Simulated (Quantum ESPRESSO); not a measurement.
# TiPbO3 (Pm-3m) in Quantum ESPRESSO: a series of runs, part 3 of 3

Quantum ESPRESSO 7.5.

### Step 5. Phonons, BLYP

Input file pw.in:

```
&CONTROL
  calculation = 'scf'
  prefix = 'pwscf'
  outdir = './tmp'
  pseudo_dir = './pseudo'
  tprnfor = .true.
  tstress = .true.
  disk_io = 'low'
/
&SYSTEM
  ibrav = 0
  nat = 5
  ntyp = 3
  ecutwfc = 84
  nbnd = 31
  input_dft = 'blyp'
  occupations = 'smearing'
  smearing = 'fd'
  degauss = 0.00367493
/
&ELECTRONS
  conv_thr = 1d-09
  electron_maxstep = 120
  mixing_beta = 0.5
/
ATOMIC_SPECIES
Pb   207.2000 Pb.upf
Ti    47.8670 Ti.upf
O     15.9990 O.upf
CELL_PARAMETERS angstrom
   3.9690490000    0.0000000000    0.0000000000
   0.0000000000    3.9690490000    0.0000000000
   0.0000000000    0.0000000000    3.9690490000
ATOMIC_POSITIONS crystal
Pb     0.0000000000    0.0000000000    0.0000000000
Ti     0.5000000000    0.5000000000    0.5000000000
O      0.0000000000    0.5000000000    0.5000000000
O      0.5000000000    0.5000000000    0.0000000000
O      0.5000000000    0.0000000000    0.5000000000
K_POINTS automatic
6 6 6 1 1 1
```

Input file relax.in:

```
&CONTROL
  calculation = 'vc-relax'
  prefix = 'pwscf'
  outdir = './tmp'
  pseudo_dir = './pseudo'
  tprnfor = .true.
  tstress = .true.
  disk_io = 'low'
  nstep = 40
  forc_conv_thr = 0.0001
  etot_conv_thr = 1d-06
/
&SYSTEM
  ibrav = 0
  nat = 5
  ntyp = 3
  ecutwfc = 84
  nbnd = 31
  input_dft = 'blyp'
  occupations = 'smearing'
  smearing = 'fd'
  degauss = 0.00367493
/
&ELECTRONS
  conv_thr = 1d-09
  electron_maxstep = 120
  mixing_beta = 0.5
/
&IONS
  ion_dynamics = 'bfgs'
/
&CELL
  cell_dynamics = 'bfgs'
  press = 0
  press_conv_thr = 0.2
/
ATOMIC_SPECIES
Pb   207.2000 Pb.upf
Ti    47.8670 Ti.upf
O     15.9990 O.upf
CELL_PARAMETERS angstrom
   3.9690490000    0.0000000000    0.0000000000
   0.0000000000    3.9690490000    0.0000000000
   0.0000000000    0.0000000000    3.9690490000
ATOMIC_POSITIONS crystal
Pb     0.0000000000    0.0000000000    0.0000000000
Ti     0.5000000000    0.5000000000    0.5000000000
O      0.0000000000    0.5000000000    0.5000000000
O      0.5000000000    0.5000000000    0.0000000000
O      0.5000000000    0.0000000000    0.5000000000
K_POINTS automatic
6 6 6 1 1 1
```

Input file scf2.in:

```
&CONTROL
  calculation = 'scf'
  prefix = 'pwscf'
  outdir = './tmp'
  pseudo_dir = './pseudo'
  tprnfor = .true.
  tstress = .true.
  disk_io = 'low'
/
&SYSTEM
  ibrav = 0
  nat = 5
  ntyp = 3
  ecutwfc = 84
  nbnd = 31
  input_dft = 'blyp'
  occupations = 'fixed'
/
&ELECTRONS
  conv_thr = 1d-13
  electron_maxstep = 120
  mixing_beta = 0.5
  startingpot = 'file'
  startingwfc = 'file'
/
ATOMIC_SPECIES
Pb   207.2000 Pb.upf
Ti    47.8670 Ti.upf
O     15.9990 O.upf
CELL_PARAMETERS angstrom
   4.0095195535    0.0000000000    0.0000000000
   0.0000000000    4.0095195535    0.0000000000
   0.0000000000    0.0000000000    4.0095195535
ATOMIC_POSITIONS crystal
Pb     0.0000000000    0.0000000000    0.0000000000
Ti     0.5000000000    0.5000000000    0.5000000000
O      0.0000000000    0.5000000000    0.5000000000
O      0.5000000000    0.5000000000    0.0000000000
O      0.5000000000    0.0000000000    0.5000000000
K_POINTS automatic
6 6 6 1 1 1
```

Input file ph.in:

```
phonons of TiPbO3
&INPUTPH
  prefix = 'pwscf'
  outdir = './tmp'
  tr2_ph = 1d-16
  fildyn = 'dyn'
  niter_ph = 60
  alpha_mix(1) = 0.7
  epsil = .true.
/
0.0000000000 0.0000000000 0.0000000000
```

Input file dynmat.in:

```
&INPUT
  fildyn = 'dyn'
  asr = 'crystal'
  lperm = .true.
  filout = 'dynmat.disp'
  fileig = 'dynmat.eig'
/
```

Input file dynmat_lo.in:

```
&INPUT
  fildyn = 'dyn'
  asr = 'crystal'
  filout = 'dynmat_lo.disp'
  fileig = 'dynmat_lo.eig'
  q(1) = 0
  q(2) = 0
  q(3) = 1
/
```

Potentials or basis: PseudoDojo 0.4.1 SR PBE standard.

On the command line:

```sh
> OMP_NUM_THREADS=1 pw.x -in pw.in > pw.out
> OMP_NUM_THREADS=1 pw.x -in relax.in > relax.out
> OMP_NUM_THREADS=1 pw.x -in scf2.in > scf2.out
> OMP_NUM_THREADS=1 ph.x -in ph.in > ph.out
> OMP_NUM_THREADS=1 dynmat.x -in dynmat.in > dynmat.out
> OMP_NUM_THREADS=1 dynmat.x -in dynmat_lo.in > dynmat_lo.out
```

pw.out:

```text
This program is part of the open-source Quantum ESPRESSO suite
     for quantum simulation of materials; please cite
         "P. Giannozzi et al., J. Phys.:Condens. Matter 21 395502 (2009);
         "P. Giannozzi et al., J. Phys.:Condens. Matter 29 465901 (2017);
         "P. Giannozzi et al., J. Chem. Phys. 152 154105 (2020);
     in publications or presentations arising from this work. More details at

     IMPORTANT: XC functional enforced from input :
     Exchange-correlation= BLYP
                           (   1   3   1   3   0   0   0)
     Any further DFT definition will be discarded
     Please, verify this is what you really want

     Message from routine setup:
     using ibrav=0 with symmetry is DISCOURAGED, use correct ibrav instead

     G-vector sticks info
     --------------------
     sticks:   dense  smooth     PW     G-vecs:    dense   smooth      PW
     Sum        1489    1489    429                43819    43819    6667

     Using Slab Decomposition

     bravais-lattice index     =            0
     lattice parameter (alat)  =       7.5004  a.u.
     unit-cell volume          =     421.9451 (a.u.)^3
     number of atoms/cell      =            5
     number of atomic types    =            3
     number of electrons       =        44.00
     number of Kohn-Sham states=           31
     kinetic-energy cutoff     =      84.0000  Ry
     charge density cutoff     =     336.0000  Ry
     scf convergence threshold =      1.0E-09
     mixing beta               =       0.5000
     number of iterations used =            8  plain     mixing
     Exchange-correlation= BLYP
                           (   1   3   1   3   0   0   0)

     celldm(1)=   7.500416  celldm(2)=   0.000000  celldm(3)=   0.000000
     celldm(4)=   0.000000  celldm(5)=   0.000000  celldm(6)=   0.000000

     crystal axes: (cart. coord. in units of alat)
               a(1) = (   1.000000   0.000000   0.000000 )
               a(2) = (   0.000000   1.000000   0.000000 )
               a(3) = (   0.000000   0.000000   1.000000 )

     reciprocal axes: (cart. coord. in units 2 pi/alat)
               b(1) = (  1.000000  0.000000  0.000000 )
               b(2) = (  0.000000  1.000000  0.000000 )
               b(3) = (  0.000000  0.000000  1.000000 )

     PseudoPot. # 1 for Pb read from file:
     Pb.upf
     Pseudo is Norm-conserving + core correction, Zval = 14.0
     Generated using ONCVPSP code by D. R. Hamann
     Using radial grid of 1678 points,  6 beta functions with:
                l(1) =   0
                l(2) =   0
                l(3) =   1
                l(4) =   1
                l(5) =   2
                l(6) =   2

     PseudoPot. # 2 for Ti read from file:
     Ti.upf
     Pseudo is Norm-conserving + core correction, Zval = 12.0
     Generated using ONCVPSP code by D. R. Hamann
     Using radial grid of 1586 points,  6 beta functions with:
                l(1) =   0
                l(2) =   0
                l(3) =   1
                l(4) =   1
                l(5) =   2
                l(6) =   2

     PseudoPot. # 3 for O  read from file:
     O.upf
     Pseudo is Norm-conserving + core correction, Zval =  6.0
     Generated using ONCVPSP code by D. R. Hamann
     Using radial grid of  936 points,  5 beta functions with:
                l(1) =   0
                l(2) =   0
                l(3) =   1
                l(4) =   1
                l(5) =   2

     atomic species   valence    mass     pseudopotential
     Pb               14.00   207.20000     Pb( 1.00)
     Ti               12.00    47.86700     Ti( 1.00)
     O                 6.00    15.99900     O ( 1.00)

     48 Sym. Ops., with inversion, found

   Cartesian axes

     site n.     atom                  positions (alat units)
         1        Pb     tau(   1) = (   0.0000000   0.0000000   0.0000000  )
         2        Ti     tau(   2) = (   0.5000000   0.5000000   0.5000000  )
         3        O      tau(   3) = (   0.0000000   0.5000000   0.5000000  )
         4        O      tau(   4) = (   0.5000000   0.5000000   0.0000000  )
         5        O      tau(   5) = (   0.5000000   0.0000000   0.5000000  )

     number of k points=    10  Fermi-Dirac smearing, width (Ry)=  0.0037
                       cart. coord. in units 2pi/alat
        k(    1) = (   0.0833333   0.0833333   0.0833333), wk =   0.0740741
        k(    2) = (   0.0833333   0.0833333   0.2500000), wk =   0.2222222
        k(    3) = (   0.0833333   0.0833333   0.4166667), wk =   0.2222222
        k(    4) = (   0.0833333   0.2500000   0.2500000), wk =   0.2222222
        k(    5) = (   0.0833333   0.2500000   0.4166667), wk =   0.4444444
        k(    6) = (   0.0833333   0.4166667   0.4166667), wk =   0.2222222
        k(    7) = (   0.2500000   0.2500000   0.2500000), wk =   0.0740741
        k(    8) = (   0.2500000   0.2500000   0.4166667), wk =   0.2222222
        k(    9) = (   0.2500000   0.4166667   0.4166667), wk =   0.2222222
        k(   10) = (   0.4166667   0.4166667   0.4166667), wk =   0.0740741

     Dense  grid:    43819 G-vectors     FFT dimensions: (  45,  45,  45)

     Initial potential from superposition of free atoms

     starting charge      43.9963, renormalised to      44.0000
     Starting wfcs are   31 randomized atomic wfcs

     Self-consistent Calculation

     iteration #  1     ecut=    84.00 Ry     beta= 0.50
     Davidson diagonalization with overlap
     ethr =  1.00E-02,  avg # of iterations =  4.6

     total energy              =    -357.63384941 Ry
     estimated scf accuracy    <       2.22060383 Ry

     iteration #  2     ecut=    84.00 Ry     beta= 0.50
     Davidson diagonalization with overlap
     ethr =  5.05E-03,  avg # of iterations =  2.0

     total energy              =    -356.71436511 Ry
     estimated scf accuracy    <       9.88957436 Ry

     iteration #  3     ecut=    84.00 Ry     beta= 0.50
     Davidson diagonalization with overlap
     ethr =  5.05E-03,  avg # of iterations =  2.0
[... 8 lines left out ...]
     total energy              =    -358.48843857 Ry
     estimated scf accuracy    <       0.19198659 Ry

     iteration #  5     ecut=    84.00 Ry     beta= 0.50
     Davidson diagonalization with overlap
     ethr =  4.36E-04,  avg # of iterations =  2.0

     total energy              =    -358.52465809 Ry
     estimated scf accuracy    <       0.00394598 Ry

     iteration #  6     ecut=    84.00 Ry     beta= 0.50
     Davidson diagonalization with overlap
     c_bands:  1 eigenvalues not converged
     ethr =  8.97E-06,  avg # of iterations =  9.3

     total energy              =    -358.52535590 Ry
     estimated scf accuracy    <       0.00013876 Ry

     iteration #  7     ecut=    84.00 Ry     beta= 0.50
     Davidson diagonalization with overlap
     ethr =  3.15E-07,  avg # of iterations =  2.4

     total energy              =    -358.52536945 Ry
     estimated scf accuracy    <       0.00005394 Ry

     iteration #  8     ecut=    84.00 Ry     beta= 0.50
     Davidson diagonalization with overlap
     ethr =  1.23E-07,  avg # of iterations =  1.1

     total energy              =    -358.52536189 Ry
     estimated scf accuracy    <       0.00002391 Ry
[... 12 lines left out ...]
     total energy              =    -358.52536571 Ry
     estimated scf accuracy    <          6.8E-09 Ry

     iteration # 11     ecut=    84.00 Ry     beta= 0.50
     Davidson diagonalization with overlap
     ethr =  1.55E-11,  avg # of iterations =  2.9

     total energy              =    -358.52536571 Ry
     estimated scf accuracy    <       0.00000003 Ry

     iteration # 12     ecut=    84.00 Ry     beta= 0.50
     Davidson diagonalization with overlap
     ethr =  1.55E-11,  avg # of iterations =  2.0

     End of self-consistent calculation

          k = 0.0833 0.0833 0.0833 (  5482 PWs)   bands (ev):

   -45.9054 -22.1408 -22.1407 -22.1407  -6.6401  -5.6806  -5.6806  -4.5666
    -4.5666  -4.5640  -4.4228  -4.4228   4.6668   7.3578   7.3578   7.6687
     9.3943   9.3943   9.7096   9.8768   9.8768   9.9415  12.9745  12.9925
    12.9925  15.0876  15.0876  17.5302  17.9408  17.9408  22.0456

          k = 0.0833 0.0833 0.2500 (  5472 PWs)   bands (ev):

   -45.9049 -22.1650 -22.1399 -22.1398  -6.4355  -5.6093  -5.6053  -4.5930
    -4.5761  -4.5639  -4.4896  -4.4106   4.1712   7.3028   7.4981   7.7428
     8.8528   8.9898   9.5221   9.7151   9.9268  10.0883  12.9867  13.6516
    13.6674  15.0863  15.8265  16.2466  17.4077  17.6610  22.5786

          k = 0.0833 0.0833 0.4167 (  5487 PWs)   bands (ev):

   -45.9044 -22.1891 -22.1390 -22.1389  -6.2197  -5.5284  -5.5266  -4.6312
    -4.5797  -4.5630  -4.5561  -4.4062   3.8095   6.6791   7.7035   7.9886
     8.3907   8.4872   9.6312   9.6457   9.9988  10.6681  12.9708  14.2555
    14.2696  14.4720  15.0810  16.9780  17.0008  17.3487  23.3540
[... 38 lines left out ...]
   -45.9030 -22.1859 -22.1858 -22.1611  -5.8489  -5.5141  -5.4912  -4.5682
    -4.5348  -4.3739  -4.3493  -4.2591   3.8496   6.5357   6.5991   6.6226
     6.9120   7.6797   8.3032  10.1222  10.1304  10.6231  14.1706  14.2793
    14.6184  16.4084  16.8702  17.1717  17.2538  18.3282  23.4882

          k = 0.4167 0.4167 0.4167 (  5505 PWs)   bands (ev):

   -45.9025 -22.1849 -22.1848 -22.1848  -5.6570  -5.5942  -5.5942  -4.5287
    -4.5287  -4.2238  -4.1994  -4.1994   4.4642   6.0440   6.0440   6.4614
     6.8731   6.8731   6.9945  10.5959  10.5959  10.6320  14.4478  14.5633
    14.5633  17.1104  17.5104  17.5104  18.3191  18.3191  23.1557

     the Fermi energy is    11.7827 ev

!    total energy              =    -358.52536572 Ry
     estimated scf accuracy    <          6.8E-10 Ry
     smearing contrib. (-TS)   =      -0.00000000 Ry
     internal energy E=F+TS    =    -358.52536572 Ry

     The total energy is F=E-TS. E is the sum of the following terms:
     one-electron contribution =     -78.20687121 Ry
     hartree contribution      =      68.54201063 Ry
     xc contribution           =     -82.01955580 Ry
     ewald contribution        =    -266.84094934 Ry

     convergence has been achieved in  12 iterations

     Forces acting on atoms (cartesian axes, Ry/au):

     atom    1 type  1   force =     0.00000000    0.00000000    0.00000000
     atom    2 type  2   force =     0.00000000    0.00000000    0.00000000
     atom    3 type  3   force =     0.00000000    0.00000000    0.00000000
     atom    4 type  3   force =     0.00000000    0.00000000    0.00000000
     atom    5 type  3   force =     0.00000000    0.00000000    0.00000000

     Total force =     0.000000     Total SCF correction =     0.000000

     Computing stress (Cartesian axis) and pressure

          total   stress  (Ry/bohr**3)                   (kbar)     P=       52.90
   0.00035962   0.00000000   0.00000000           52.90        0.00        0.00
   0.00000000   0.00035962   0.00000000            0.00       52.90        0.00
   0.00000000   0.00000000   0.00035962            0.00        0.00       52.90

=------------------------------------------------------------------------------=
   JOB DONE.
=------------------------------------------------------------------------------=
```

Wall time 23 min (1 thread of Arm Neoverse V2, shared host); peak memory 0.11 GiB.

What came out:

```yaml
Free_energy: -4878.0179 eV
Relaxed_volume: 12.89 Å³/atom
Relaxed_cell: a = 4.010 Å, b = 4.010 Å, c = 4.010 Å, α = 90.00°, β = 90.00°, γ = 90.00°
Space_group_after_relaxing_to_0.05_Å: Pm-3m (No. 221)
Pressure_after_relaxing: 0.0 GPa
Electronic_dielectric_tensor_diagonal: 8.25
Born_charges_mean_of_the_diagonal: Pb +3.80; Ti +7.27; O -3.68 e
Highest_phonon_frequency_at_Γ_LO-TO_splitting_left_out: 451 cm⁻¹
Most_unstable_mode: 209i cm⁻¹
```

The path:
```
step  energy change (eV)  largest force (eV/Å)  pressure (GPa)  volume (Å³)
   1              0.0000                0.0000            5.29        62.53
   2             -0.0306                0.0000            0.59        64.23
   3             -0.0310                0.0000            0.03        64.45
   4             -0.0310                0.0000            0.00        64.46
```

Final structure:
```yaml
crystal:
  lattice:
    - [4.00952, 0.00000, 0.00000]
    - [0.00000, 4.00952, 0.00000]
    - [0.00000, 0.00000, 4.00952]
  atoms:
    - { symbol: Pb, position: [0.00000, 0.00000, 0.00000] }
    - { symbol: Ti, position: [0.50000, 0.50000, 0.50000] }
    - { symbol: O, position: [0.00000, 0.50000, 0.50000] }
    - { symbol: O, position: [0.50000, 0.50000, 0.00000] }
    - { symbol: O, position: [0.50000, 0.00000, 0.50000] }
```

Levels at points of the mesh, in eV from the valence-band top:
```tsv
k point	band 20	band 21	band 22	band 23	band 24	band 25
(0.08, 0.08, 0.08)	-0.76	-0.76	-0.70	2.25	2.27	2.27
```

Phonon frequencies in cm⁻¹ (negative: imaginary):
```
              q point                                               frequencies
(0.000, 0.000, 0.000)  -209 -209 -209 12 12 12 77 77 77 232 232 232 451 451 451
```

Electronic dielectric tensor:
```
8.25 0.00 0.00
0.00 8.25 0.00
0.00 0.00 8.25
```

Born effective charge tensors (e):
atom 1, Pb
```
3.80 0.00 0.00
0.00 3.80 0.00
0.00 0.00 3.80
```
atom 2, Ti
```
7.27 0.00 0.00
0.00 7.27 0.00
0.00 0.00 7.27
```
atom 3, O
```
-5.96  0.00  0.00
 0.00 -2.54  0.00
 0.00  0.00 -2.54
```
atom 4, O
```
-2.54  0.00  0.00
 0.00 -2.54  0.00
 0.00  0.00 -5.96
```
atom 5, O
```
-2.54  0.00  0.00
 0.00 -5.96  0.00
 0.00  0.00 -2.54
```

Optical modes at Γ, degenerate ones joined, polar ones without the macroscopic field:
```tsv
cm⁻¹	components	symmetry	active in	IR intensity, summed ((D/Å)²/amu)
208i	3	T1u	IR	276.99
78	3	T1u	IR	0.29
232	3	T2u	silent	0.00
451	3	T1u	IR	13.76
```

Zone-centre frequencies without and with the macroscopic field along z (cm⁻¹):
|  | optical modes in rising order |
| --- | --- |
| without | 208i 208i 208i 78 78 78 232 232 232 451 451 451 |
| with the field | 208i 208i 78 78 78 232 232 232 420 451 451 611 |

Caveat: the potentials were made for another functional, which shifts forces and pressure; some modes are imaginary. Spin-orbit coupling is left out, which matters for the levels of Pb.

### Step 6. Summary

| level | potentials or basis | cutoff (eV) | pressure (GPa) |
| --- | --- | --- | --- |
| RPBE | PseudoDojo 0.4.1 SR PBE standard | 1143 | 0.0 |
| PBE | SG15 PBE 1.2 | 952 | - |
| BLYP | PseudoDojo 0.4.1 SR PBE standard | 1143 | 0.0 |

Alike in all rows: task phonons; no spin polarisation; cell relaxed; k mesh 6 × 6 × 6, shifted; smearing fermi-dirac 0.05 eV.

Caveats: some modes are imaginary; the potentials were made for another functional, which shifts forces and pressure (some runs); the acoustic modes lie far from zero, so the frequencies are unreliable (some runs).

Total energies depend on the potentials used, so only differences within one code and one set of settings carry meaning.
